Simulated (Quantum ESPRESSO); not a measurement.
**RbCl: equation of state with PBE**

RbCl:

```
Rb Cl
1.0
     0.00000    3.27400    3.27400
     3.27400    0.00000    3.27400
     3.27400    3.27400    0.00000
Rb Cl
1 1
Cartesian
  0.0000 0.0000 0.0000
  3.2740 3.2740 3.2740
```

```yaml
Program: Quantum ESPRESSO 7.5
Task: equation of state
Functional: PBE
Potentials_or_basis: SSSP 1.3 efficiency PBE
Cutoff: 816 eV
Density_cutoff: 5987 eV
k_mesh: 7 × 7 × 7
Occupations: fermi-dirac, width 0.05 eV
Spin: no spin polarisation
```

```yaml
Equilibrium_volume: "37.59 Å³/atom (rough: see the caveat)"
Bulk_modulus: 14.2 GPa (rough)
```

Energy against volume, from the lowest point:
| volume (Å³/atom) | energy (meV/atom) |
| --- | --- |
| 32.989 | 32.18 |
| 33.690 | 22.10 |
| 34.392 | 14.20 |
| 35.094 | 8.23 |
| 35.796 | 4.00 |
| 36.498 | 1.31 |
| 37.200 | 0.00 |

All runs of the series together: 77 s on 2 threads of Intel(R) Xeon(R) 6975P-C (Granite Rapids), on a shared host.

Caveat: the minimum lies near or beyond the end of the volumes run.
